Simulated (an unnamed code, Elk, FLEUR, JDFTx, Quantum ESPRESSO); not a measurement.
**Fitting the LDA energy curve of Rh**

It takes space group Fm-3m (No. 225, cubic). The conventional cell has a = 3.796 Å, b = 3.796 Å, c = 3.796 Å, α = 90.00°, β = 90.00°, γ = 90.00°. Rh (site symmetry m-3m) has 12 Rh at 2.68 Å as nearest neighbours.

The cell was scaled at fixed shape and fractions and run with Quantum ESPRESSO, GBRV 1.5 LDA, cutoff 612 eV; LDA, k mesh 12 × 12 × 12 on the cell of 1 atom, fermi-dirac occupations of 0.05 eV, no spin polarisation, no spin-orbit coupling. Energies are those that the program minimises, any entropy of the smearing included. For a metal such a mesh isn't converged to the digits shown.

```tsv
V (Å³/atom)	energy over the lowest row (meV/atom)
12.8512	12.64
13.1246	?
13.3981	0.00
13.6715	10.31
13.9449	29.99
14.2183	57.89
14.4918	92.97
```

Task: Fit the third-order Birch-Murnaghan form, give V0, B0 and B′, and predict the energy left open.

Result: With y = (V0/V)^(2/3), E = E0 + (9 V0 B0/16) [(y - 1)³ B′ + (y - 1)² (6 - 4y)]. Least squares through the rows shown give V0 = 13.2669 Å³/atom, E0 = -1.28 meV, B0 = 320.8 GPa (1 eV/Å³ = 160.218 GPa) and B′ = 5.23, with a largest miss of 0.02 meV. At V = 13.1246 the form with these constants gives 0.28 meV; the run gave 0.33 meV an atom. Other set-ups at this level, from all their volumes (Å³/atom, GPa): Elk, all-electron APW+lo, large basis: V0 13.217, B0 318.9; FLEUR, all-electron, FLAPW: V0 13.211, B0 319.5; JDFTx, PseudoDojo-SR-LDA-0.4.1-standard: V0 13.245, B0 318.9; the unnamed code, all-electron LAPW, scalar-relativistic: V0 13.218, B0 319.1.

The fit places the minimum between the two smallest-volume rows after the most compressed one, and the positive B′ reflects a curve that rises more steeply on compression than on expansion. The high bulk modulus is characteristic of a late 4d metal whose d band is well past half filling but still has empty antibonding states, so d-d bonding remains strong. Compression is opposed by the growing kinetic energy of the valence electrons and by overlap with the ion cores.

Rhodium is in reality less dense and noticeably softer than this, the usual overbinding of LDA in transition metals. The all-electron codes give nearly the same volume and stiffness, so the discrepancy lies mainly in the functional. Both pseudopotential volumes lie slightly above the all-electron ones, probably because of how the core region is represented. With only one fitted point on the compressed side of the minimum, B′ is less firmly established than V0, and the small residuals don't measure its uncertainty.

Wall-clock times, where recorded: LDA equation of state in the unnamed code, 64 s on one thread of Arm Neoverse N1. The hosts were shared, and the unnamed code was a development build. The version of Quantum ESPRESSO was 7.5.
